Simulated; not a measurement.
Which YAML input does this script hand to the engine? (the DFT code, driven from Python)

The cells in order, each with its output:

```python
from collections import Counter
from pathlib import Path

import dft as az
from ase.io.cube import read_cube_data
from ase.units import Bohr
import numpy as np
```

```python
vectors = np.array([
    [4.144, 0.0, 0.0],
    [0.0, 4.144, 0.0],
    [0.0, 0.0, 9.126],
])
system = (
    az.Lattice.of(vectors)
    .atom('La', (0.0, 0.5, 0.135))
    .atom('La', (0.5, 0.0, 0.865))
    .atom('I', (0.0, 0.5, 0.66))
    .atom('I', (0.5, 0.0, 0.34))
    .atom('O', (0.0, 0.0, 0.0))
    .atom('O', (0.5, 0.5, 0.0))
)
```

```python
len(system.resolved().sites)
```

    6

```python
# settings of the run
setup = (
    system.calculation()
    .kpoints(4, 4, 2)
    .functional('pbesol', dispersion='d3bj')
    .scf(max_iterations=100, lower_state_search='off', algorithm='direct_min')
    .basis(470)
    .occupations('Gaussian')
    .density_of_states(energy_step=0.05, projected=True)
    .density()
    .output_files(volumetric_format='cube')
    .band_table()
)
history = []
out = setup.session().plan().execute(on_event=lambda event: history.append(event['data']['dr2_ev']) if event['event'] == 'scf_iter' else None)
rep = out.report

out.lattice.cell_ang
```

    array([[4.144, 0.   , 0.   ],
           [0.   , 4.144, 0.   ],
           [0.   , 0.   , 9.126]])

```python
print('density residual by iteration (eV):', ' '.join(f'{value:.1e}' for value in history[:40]))
```

    density residual by iteration (eV): 1.4e-01 1.0e+00 1.7e-02 5.8e-05 4.4e-06 3.5e-06 3.7e-07 8.1e-10

```python
print(f'free energy      {rep["free_energy_ev"]:.5f} eV')
print(f'per atom         {rep["free_energy_ev"] / len(out.lattice.sites):.5f} eV')
print(f'SCF iterations   {rep["n_iterations"]}  (converged: {rep["converged"]})')

dos = out.density_of_states()
energy = np.asarray(dos.energies_ev) - dos.fermi_ev
projected = out.projected_density_of_states()
# electrons in each projected shell, from the curves below the Fermi level
step = energy[1] - energy[0]
for index, site in enumerate(projected.sites):
    for shell in site.shells:
        curve = sum(np.sum(part.g_bin_mean_per_ev, axis=0) for part in shell.curves)
        print(f'site {index} {site.species:2s} {shell.label:3s} filled {curve[energy <= 0].sum() * step:7.3f}  at E_F {np.interp(0, energy, curve):7.3f} /eV')
```

    free energy      -28322.43145 eV
    per atom         -4720.40524 eV
    SCF iterations   8  (converged: True)
    site 0 La 5S  filled   1.948  at E_F   0.000 /eV
    site 0 La 6S  filled   0.393  at E_F   0.000 /eV
    site 0 La 5P  filled   5.952  at E_F   0.000 /eV
    site 0 La 5D  filled   1.670  at E_F   0.000 /eV
    site 0 La 4F  filled   0.290  at E_F   0.000 /eV
    site 1 La 5S  filled   1.948  at E_F   0.000 /eV
    site 1 La 6S  filled   0.393  at E_F   0.000 /eV
    site 1 La 5P  filled   5.952  at E_F   0.000 /eV
    site 1 La 5D  filled   1.670  at E_F   0.000 /eV
    site 1 La 4F  filled   0.290  at E_F   0.000 /eV
    site 2 I  5S  filled   1.888  at E_F   0.000 /eV
    site 2 I  5P  filled   5.289  at E_F   0.000 /eV
    site 2 I  4D  filled   9.999  at E_F   0.000 /eV
    site 3 I  5S  filled   1.888  at E_F   0.000 /eV
    site 3 I  5P  filled   5.289  at E_F   0.000 /eV
    site 3 I  4D  filled   9.999  at E_F   0.000 /eV
    site 4 O  2S  filled   1.697  at E_F   0.000 /eV
    site 4 O  2P  filled   4.813  at E_F   0.000 /eV
    site 5 O  2S  filled   1.697  at E_F   0.000 /eV
    site 5 O  2P  filled   4.813  at E_F   0.000 /eV

```python
# cube files hold the density in electrons per cubic bohr
folder = Path(out.write_results('cubes'))
print(''.join(open(folder / 'rho.cube').readlines()[: 6 + 6]), end='')
values, cube_atoms = read_cube_data(str(folder / 'rho.cube'))
print('electrons from the file:', round(values.mean() * cube_atoms.get_volume() / Bohr ** 3, 3))
```

    dft rho
    values in e/bohr^3 (x slowest, z fastest)
        6    0.000000    0.000000    0.000000
       30    0.261034    0.000000    0.000000
       30    0.000000    0.261034    0.000000
       72    0.000000    0.000000    0.239523
       57   57.000000    0.000000    3.915513    2.328161
       57   57.000000    3.915513    0.000000   14.917479
       53   53.000000    0.000000    3.915513   11.382123
       53   53.000000    3.915513    0.000000    5.863518
        8    8.000000    0.000000    0.000000    0.000000
        8    8.000000    3.915513    3.915513    0.000000
    electrons from the file: 68.0

```python
# band edges over the mesh points; the true edges can lie between them
levels = np.array(rep['eigenvalues_ev'])
filled = round(rep['n_electrons'] / 2)
top, bottom = levels[:, filled - 1], levels[:, filled]
print('top of band', filled, 'at k =', rep['kpoints_frac'][top.argmax()], f'{top.max():.4f} eV')
print('bottom of band', filled + 1, 'at k =', rep['kpoints_frac'][bottom.argmin()], f'{bottom.min():.4f} eV')
print(f'gap by band count {bottom.min() - top.max():.3f} eV, least direct gap {(bottom - top).min():.3f} eV')
```

    top of band 34 at k = [0.0, 0.0, 0.0] 7.7011 eV
    bottom of band 35 at k = [0.0, 0.0, 0.0] 10.7584 eV
    gap by band count 3.057 eV, least direct gap 3.057 eV

```python
told = Counter((n['data']['severity'], n['data']['kind']) for n in out.notices if n['event'] == 'notice')
for (severity, kind), count in sorted(told.items()):
    print(f'{severity:8s} {kind} x{count}')
```

    audit    band_cg_iterations x1
    audit    eigensolver_not_converged x1
    audit    ethr_schedule_calibrated x1
    audit    preconditioner_resolved x1

`input.yaml`:
```yaml
crystal:
  lattice:
    - [4.144, 0.0, 0.0]
    - [0.0, 4.144, 0.0]
    - [0.0, 0.0, 9.126]
  atoms:
    - { symbol: La, position: [0.0, 0.5, 0.135] }
    - { symbol: La, position: [0.5, 0.0, 0.865] }
    - { symbol: I, position: [0.0, 0.5, 0.66] }
    - { symbol: I, position: [0.5, 0.0, 0.34] }
    - { symbol: O, position: [0.0, 0.0, 0.0] }
    - { symbol: O, position: [0.5, 0.5, 0.0] }
basis:
  ecutwfc: 470.0
kpoints:
  mp_grid: { grid: [4, 4, 2] }
hamiltonian:
  xc: pbesol
  dispersion: d3bj
scf:
  max_iter: 100
  algorithm: direct_min
  lower_state_search: "off"
  occupations: { method: gaussian }
output:
  write_density: true
  volumetric_format: cube
  dos: { de: 0.05, projected: true }
  eigenvalues: true
```

The program run on that file:
```console
$ dft run input.yaml --threads 1 --pin off --max-ram 3072MiB --backend cpu --events-out ev --progress --plain --runs-dir out
La: projections on atomic orbitals take those of the free atom [Kr 4d10] 4f0 5s2 5p6 5d1 6s2, of charge +0.00 (hamiltonian.pseudopotentials.projection_atoms); the dataset's partial waves leave at most 1.9e-5 of an orbital's norm unspanned inside its sphere
Engine: dft, x86_64-unknown-linux-gnu
Pseudopotentials: kind: paw
Pseudopotential: La, paw, valence charge 11, recommended cutoff 420 eV (normal), La.paw
Pseudopotential: I, paw, valence charge 17, recommended cutoff 420 eV (normal), I.paw
Pseudopotential: O, paw, valence charge 6, recommended cutoff 420 eV (normal), O.paw
Functional definition: PBEsol
  exchange = pbesol_x
  correlation = pbesol_c
Crystal: 6 atoms, lattice volume = 156.718 Å³
Basis set: ecut = 470 eV, 3625 PW (Γ)
Bands: 41, of which v1, the nominal top of the filled ones, is band 34 counted from 1 (33 counted from 0)
Symmetry: 16 space group operations
Space group: P4/nmm (ITA 129), of the structure as read, at distance tolerance 5.4e-5 Å
k-points: 12 of 32
Non-local potential: La, projectors of the file, l = 0: 3, l = 1: 2, l = 2: 2, l = 3: 3
Non-local potential: I, projectors of the file, l = 0: 2, l = 1: 2, l = 2: 2, l = 3: 2
Non-local potential: O, projectors of the file, l = 0: 2, l = 1: 2, l = 2: 1
PAW form: soft (Blöchl's): semilocal exchange-correlation on the pseudo side does not see the compensation charge
PAW frozen core: La, regenerated for the run's functional, and the local potential with it (the file was generated under x = pbe(κ = 0.804, μ = 0.2195149727645171), c = pbe(β = 0.06672455060314922))
PAW frozen core: I, regenerated for the run's functional, and the local potential with it (the file was generated under x = pbe(κ = 0.804, μ = 0.2195149727645171), c = pbe(β = 0.06672455060314922))
PAW frozen core: O, regenerated for the run's functional, and the local potential with it (the file was generated under x = pbe(κ = 0.804, μ = 0.2195149727645171), c = pbe(β = 0.06672455060314922))
PAW one-centre angular grid: La, 590 points (default); XC on 64 Gauss nodes
PAW one-centre angular grid: I, 590 points (default); XC on 64 Gauss nodes
PAW one-centre angular grid: O, 110 points (default); XC on 64 Gauss nodes
Initial density: superposition of atomic densities (neutral atoms: chi_scale 0, normalization atom), corrected by the library's trained network
Initial wavefunctions: pseudopotential atomic-orbital guess
Functional: x = pbesol(κ = 0.804, μ = 0.12345679012345678), c = pbesol(β = 0.046)
SCF iter   1: F=—  HF=-28322.451819 eV  |F-HF|=—  |Δ(HF+E_count)|=         —  Δρ=9.95e-3  dr2=1.41e-1  ethr=1.77e-3  ⟨swp⟩=6.8  Hψ=2312  notcnv=0
preconditioner: auto → Resta (q_TF=auto, 2.374 Å⁻¹)  ε∞=4.1  [insulator: Δε(μ)=2.979 eV  Ē_g=11.171 eV  σ=0.100 eV  W_gap=1.00  n_scr=38 (ndim 8)  ℏωp=19.7 eV  f_vac=0.027  D(μ)=0.00/eV (n_scr^D=0)  ε∞_Penn≈4.1]
SCF iter   2: F=—  HF=-28322.658808 eV  |F-HF|=—  |Δ(HF+E_count)|=   2.07e-1  Δρ=2.58e-2  dr2=1.02e0  ethr=2.07e-4  ⟨swp⟩=9.3  Hψ=1897  notcnv=1  defer=3
iter 3 solved again at ethr=1.87e-5 eV; its pass at ethr=2.07e-4 eV (dr2=1.27e-2 eV) is discarded
SCF iter   3: F=—  HF=-28322.435486 eV  |F-HF|=—  |Δ(HF+E_count)|=   2.23e-1  Δρ=1.53e-3  dr2=1.67e-2  ethr=1.87e-5  ⟨swp⟩=6.7  Hψ=2464  notcnv=0  defer=10
eigensolver tolerance schedule calibrated: the retry pair's looser diagonalisation under-reported the residual by θ = 0.24 (0.23/decade); ethr = c·dr2/N_el runs at the constant in force after the calibration composes with the one it found (an armed cap, an earlier calibration), c = 2.0e-2
SCF iter   4: F=—  HF=-28322.431440 eV  |F-HF|=—  |Δ(HF+E_count)|=   4.05e-3  Δρ=1.83e-4  dr2=5.85e-5  ethr=4.80e-6  ⟨swp⟩=6.2  Hψ=1293  notcnv=0  defer=2
SCF iter   5: F=—  HF=-28322.431452 eV  |F-HF|=—  |Δ(HF+E_count)|=   1.23e-5  Δρ=3.82e-5  dr2=4.42e-6  ethr=1.68e-8  ⟨swp⟩=5.5  Hψ=1906  notcnv=0  defer=1
SCF iter   6: F=—  HF=-28322.431452 eV  |F-HF|=—  |Δ(HF+E_count)|=   2.77e-7  Δρ=4.42e-5  dr2=3.54e-6  ethr=1.27e-9  ⟨swp⟩=5.9  Hψ=1699  notcnv=0
SCF iter   7: F=—  HF=-28322.431451 eV  |F-HF|=—  |Δ(HF+E_count)|=   7.38e-7  Δρ=7.52e-6  dr2=3.70e-7  ethr=1.02e-9  ⟨swp⟩=4.2  Hψ=1187  notcnv=0
SCF iter   8: F=-28322.431451 eV  HF=-28322.431451 eV  |F-HF|=7.93e-10  |Δ(HF+E_count)|=   8.89e-8  Δρ=7.26e-7  dr2=8.10e-10  ethr=1.07e-10  ⟨swp⟩=3.0  Hψ=987  notcnv=0
SCF 1 converged in 8 iterations: F = -28322.431451 eV  dr2 = 8.10e-10
  greatest PAW one-centre occupation: 0.999 electrons in one spin orbital (limit 2), on the I atom at site 3 (counted from 0), in its partial waves of l = 2
SCF converged after 8 iterations
Stability not checked: this state was not tested for a lower state beside it, because a direct minimisation reached the state, and no test of it is asked (direct_minimisation; see scf.lower_state_search)
Free energy (F): -28322.431451 eV
Harris-Foulkes:  -28322.431451 eV  (|F-HF|=7.93e-10)
Internal energy: -28322.431451 eV  (E = F + TS)
E sigma→0 (E₀):  -28322.431451 eV
Fermi energy:    9.230865 eV
--- Per-component energies (eV) ---
  E_band       = -791.101623
  E_kinetic    = 1110.086984
  E_local      = -5353.377938  (includes V_loc(G=0)·N_el)
  E_nonlocal   = 115.592633
  E_hartree    = 2557.267250
  E_xc         = -677.478058
  E_vxc        = -739.314029  (∫ρ·V_xc dr)
  E_paw        = -20437.282738  (= ΣΔE_a)
  E_vpaw       = -1038.627252  (= ΣTr[D̂ρ^β])
  E_aug_tail   = 0.003178  (compensation charges beyond the density's cutoff)
  E_ewald      = -5636.650155
  E_disp       = -1.826485  (pairwise vdW)
  E_core_change = 1.233879  (= ΣΔE_core)
  E_smearing   = -0.000000  (= −TS)
  E_closure    = -0.000000  (closes the sum)
  Σ components = -28322.431451   (vs F -28322.431451, Δ=0.00e0)
--- Band table (eV; the first three rows and the last of 12) ---
  k-point 0: bands = ["-35.7457", "-35.7454", "-35.7433", "-35.7431", "-35.7344", "-35.7344", "-35.7338", "-35.7338", "-35.7299", "-35.7297", "-23.0713", "-22.8977", "-9.8048", "-8.4965", "-6.8875", "-6.8875", "-6.6289", "-6.4688", "-6.4688", "-5.4402", "-3.6584", "-3.3951", "4.3472", "4.8300", "4.9747", "4.9747", "5.4882", "6.1098", "6.1098", "7.0228", "7.0228", "7.5938", "7.7011", "7.7011", "10.7584", "11.2768", "11.3418", "11.5792", "11.8097", "11.8153", "11.8153"]
  k-point 1: bands = ["-35.7457", "-35.7454", "-35.7433", "-35.7431", "-35.7344", "-35.7344", "-35.7338", "-35.7338", "-35.7299", "-35.7297", "-23.0713", "-22.8977", "-9.8044", "-8.4965", "-6.8874", "-6.8874", "-6.6418", "-6.4689", "-6.4689", "-5.4078", "-3.7445", "-3.3265", "4.0840", "4.8295", "4.9846", "4.9846", "6.0436", "6.0436", "6.4268", "6.7710", "7.2717", "7.2717", "7.4938", "7.4938", "10.8249", "11.2215", "11.4552", "11.5794", "11.8289", "11.8289", "11.8361"]
  k-point 2: bands = ["-35.7457", "-35.7455", "-35.7429", "-35.7428", "-35.7344", "-35.7343", "-35.7340", "-35.7339", "-35.7297", "-35.7296", "-23.0280", "-22.9045", "-9.8738", "-9.1942", "-6.8064", "-6.7051", "-6.6203", "-6.5081", "-6.2080", "-5.1753", "-3.6046", "-3.3319", "4.6897", "4.9513", "5.0759", "5.1683", "5.5302", "5.7797", "6.1023", "6.3557", "6.7735", "7.0421", "7.3323", "7.6048", "11.2052", "11.4714", "11.6269", "11.6748", "11.6885", "11.7046", "11.7727"]
  k-point 11: bands = ["-35.7459", "-35.7459", "-35.7419", "-35.7419", "-35.7346", "-35.7346", "-35.7339", "-35.7339", "-35.7294", "-35.7294", "-22.9110", "-22.9110", "-10.1421", "-10.1421", "-6.8501", "-6.8501", "-6.7799", "-6.7799", "-4.8381", "-4.8381", "-3.2892", "-3.2892", "4.7000", "4.7000", "5.2368", "5.2368", "5.9263", "5.9263", "6.1021", "6.1021", "6.3723", "6.3723", "6.8319", "6.8319", "11.6216", "11.6216", "11.6912", "11.6912", "11.7913", "11.7913", "11.9224"]
```

Notes:
- These settings explore the input space; cutoff and mesh may be short of convergence.
- Semilocal gaps usually lie well under measured ones.
- Projections exist only for the shells that the potentials hold, some of them semicore, and samples at single energies can miss narrow peaks.
- In a crystal with a gap the Fermi level's place inside it depends on smearing and mesh.
- Semilocal functionals put the empty 4f levels of La too low, which can move the conduction edge.
- The crystal has a gap of about 3.06 eV on the mesh; bins of finite width blur the band edges.
- The fields are valence quantities on the plane-wave grid; their values near the nuclei depend on the potentials.
- The structure is a deposited one; some such entries were measured under pressure or heat, so a shift against it needn't be the functional's error alone.
- Levels are Kohn-Sham eigenvalues on this mesh, without spin-orbit coupling.
- The computed bands are complete only to about 2.5 eV above the Fermi level; beyond that the density of states is undercounted.
- Run time: 28 s on 1 thread of Intel(R) Xeon(R) Platinum 8259CL CPU @ 2.50GHz (Skylake/Cascade Lake) (shared host), peak memory 0.66 GiB.

(Lines on the test bed's own set-up are left out of the output.)
